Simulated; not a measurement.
## Relaxing Ga2Pt

Theory: DFT r2SCAN, scalar-relativistic, plane waves, PAW. Settings: 500 eV cutoff, 12×12×12 k-mesh, Gaussian smearing of 0.10 eV, no spin polarisation.

What was changed: relaxed at 10 GPa.

Spin–orbit coupling is left out, which can shift energies with elements as heavy as these.

Other phases may be more stable at this pressure.

Command:

```bash
dft run input.yaml --threads 1 --pin off --max-ram 2560MiB --backend cpu --events-out ev --progress --plain --runs-dir out
```

Input:

```yaml
crystal:
  lattice:
    - [0.0, 2.9031557919, 2.9031557919]
    - [2.9031557919, 0.0, 2.9031557919]
    - [2.9031557919, 2.9031557919, 0.0]
  atoms:
    - { symbol: Ga, position: [0.25, 0.25, 0.25] }
    - { symbol: Ga, position: [0.75, 0.75, 0.75] }
    - { symbol: Pt, position: [0.0, 0.0, 0.0] }
basis:
  ecutwfc: 500
kpoints:
  mp_grid: { grid: [12, 12, 12] }
hamiltonian:
  xc: r2scan
scf:
  occupations: { method: gaussian, width: 0.1 }
output:
  forces: true
  stress: true
  eigenvalues: true
relax:
  adjacent_minimum: "off"
  f_tol: 0.008
  max_steps: 50
  cell: { stress_tol: 0.08, p_target: 10.0 }
```

F is the free energy. Steps run on the plane waves of an earlier cell, but the last one, and at times one on the way, on a freshly chosen basis, so a repeated geometry can differ a little in energy. The relaxation lowers the enthalpy F + PV at the target pressure, so F itself can rise.

Steps:

| step | F − F(1) (eV) | largest force component (eV/Å) | V (Å³/atom) | P (GPa) |
| --- | --- | --- | --- | --- |
| 1 | 0.0000 | 0.000 | 16.312 | 10.31 |
| 2 | -0.0074 | 0.000 | 16.352 | 9.87 |
| 3 | -0.0052 | 0.000 | 16.340 | 10.00 |
| 4 | -0.0053 | 0.000 | 16.340 | 10.00 |

Relaxed structure:

```cif
data_structure
_symmetry_space_group_name_H-M 'P 1'
_symmetry_Int_Tables_number 1
_cell_length_a 4.1080
_cell_length_b 4.1080
_cell_length_c 4.1080
_cell_angle_alpha 60.000
_cell_angle_beta 60.000
_cell_angle_gamma 60.000
_cell_volume 49.02
loop_
_atom_site_label
_atom_site_type_symbol
_atom_site_fract_x
_atom_site_fract_y
_atom_site_fract_z
_atom_site_occupancy
Ga1 Ga 0.25000 0.25000 0.25000 1
Ga2 Ga 0.75000 0.75000 0.75000 1
Pt1 Pt 0.00000 0.00000 0.00000 1
```

Symmetry: Fm-3m, No. 225, cubic system. The conventional cell has a = 5.810 Å, b = 5.810 Å, c = 5.810 Å, α = 90.00°, β = 90.00°, γ = 90.00°. Around Ga (site symmetry -43m) lie 4 Pt at 2.52 Å. Pt (site symmetry m-3m) is surrounded by 8 Ga at 2.52 Å.

The run converged. The run took 49 s on 1 thread of Arm Neoverse V1, with other jobs on the host, peak memory 0.52 GiB.